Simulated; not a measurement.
**As2S3: gradients before and after relaxing the atoms**

Start: a computed structure from the Materials Project (it need not be an observed phase).

Space group P-1 (No. 2); a = 5.8143, b = 8.9569, c = 10.5972 Å, α = 78.76°, β = 76.77°, γ = 89.91°.

| site | Wyckoff | site symmetry | x | y | z |
| --- | --- | --- | --- | --- | --- |
| As1 | 2i | 1 | 0.6073 | 0.6410 | 0.3246 |
| As3 | 2i | 1 | 0.1798 | 0.8281 | 0.1664 |
| As5 | 2i | 1 | 0.6238 | 0.3249 | 0.1699 |
| As7 | 2i | 1 | 0.0665 | 0.1393 | 0.3286 |
| S9 | 2i | 1 | 0.0964 | 0.0776 | 0.1267 |
| S11 | 2i | 1 | 0.4936 | 0.8776 | 0.2462 |
| S13 | 2i | 1 | 0.2456 | 0.3760 | 0.2536 |
| S15 | 2i | 1 | 0.9401 | 0.7298 | 0.3681 |
| S17 | 2i | 1 | 0.6979 | 0.2293 | 0.3715 |
| S19 | 2i | 1 | 0.7450 | 0.5739 | 0.1248 |

One atom of each set is listed.

The numbers come from a DFT calculation (PBE, plane waves and PAW, scalar-relativistic, 420 eV cutoff, Γ-centred 5×3×3 k-points, Fermi–Dirac smearing 0.01 eV).

The largest force at the start is 0.35 eV/Å. Relaxing the ions at fixed cell moves them by 0.096 Å at most (atom 20, S) and 0.083 Å rms. End positions:

As1 (0.5917, 0.6380, 0.3276)
As3 (0.1670, 0.8268, 0.1667)
As5 (0.6106, 0.3253, 0.1681)
As7 (0.0536, 0.1385, 0.3305)
S9 (0.0865, 0.0791, 0.1258)
S11 (0.4790, 0.8778, 0.2503)
S13 (0.2307, 0.3779, 0.2541)
S15 (0.9283, 0.7286, 0.3707)
S17 (0.6812, 0.2296, 0.3724)
S19 (0.7298, 0.5771, 0.1234)

```tsv
site	moved (Å)	first shell before	first shell after	V_zz before (10²¹ V/m²)	η before
As1	0.091	3 S at 2.27–2.28 Å	3 S at 2.29–2.30 Å	-16.99	0.05
As3	0.075	3 S at 2.26–2.28 Å	3 S at 2.28–2.29 Å	-17.38	0.06
As5	0.083	3 S at 2.26–2.28 Å	3 S at 2.27–2.30 Å	-17.45	0.07
As7	0.073	3 S at 2.27–2.28 Å	3 S at 2.29–2.30 Å	-16.87	0.07
S9	0.062	2 As at 2.27–2.28 Å, angle 102°	2 As at 2.29–2.30 Å, angle 102°	-18.53	0.58
S11	0.087	2 As at 2.26–2.28 Å, angle 103°	2 As at 2.28–2.29 Å, angle 102°	-19.73	0.51
S13	0.087	2 As at 2.26–2.28 Å, angle 103°	2 As at 2.27–2.29 Å, angle 102°	-19.72	0.50
S15	0.068	2 As at 2.27–2.28 Å, angle 105°	2 As at 2.29 Å, angle 105°	-18.64	0.58
S17	0.096	2 As at 2.27–2.28 Å, angle 105°	2 As at 2.29–2.30 Å, angle 105°	-18.77	0.59
S19	0.096	2 As at 2.27–2.28 Å, angle 102°	2 As at 2.29–2.30 Å, angle 101°	-18.47	0.58
```

**Question.** How do the gradients change?

**Answer.** 

```json
{"site": "As1", "V_zz after": "-16.18", "η after": "0.06", "change of V_zz": "+0.81"}
{"site": "As3", "V_zz after": "-16.73", "η after": "0.05", "change of V_zz": "+0.65"}
{"site": "As5", "V_zz after": "-16.85", "η after": "0.07", "change of V_zz": "+0.60"}
{"site": "As7", "V_zz after": "-16.15", "η after": "0.08", "change of V_zz": "+0.72"}
{"site": "S9", "V_zz after": "-18.69", "η after": "0.54", "change of V_zz": "-0.16"}
{"site": "S11", "V_zz after": "-19.91", "η after": "0.48", "change of V_zz": "-0.18"}
{"site": "S13", "V_zz after": "-19.91", "η after": "0.48", "change of V_zz": "-0.19"}
{"site": "S15", "V_zz after": "-18.75", "η after": "0.56", "change of V_zz": "-0.11"}
{"site": "S17", "V_zz after": "-18.79", "η after": "0.57", "change of V_zz": "-0.02"}
{"site": "S19", "V_zz after": "-18.58", "η after": "0.54", "change of V_zz": "-0.11"}
```

The largest change of V_zz is on As1, from -16.99 to -16.18. In per cent, |V_zz| changes by -5 to -3 on As, 0 to +1 on S (all sites that start above 0.5).

Time and hardware: of two timed runs behind this (inputs of 20 atoms), the shorter needed 63 s of wall time and the longer 5.8 min, on 4 threads of Arm Neoverse N1. Launch command: `dft run input.yaml --threads 4 --pin off --max-ram 8192MiB --backend cpu --events-out ev --progress --plain --runs-dir out`. The hosts were shared, and the program was a development build.
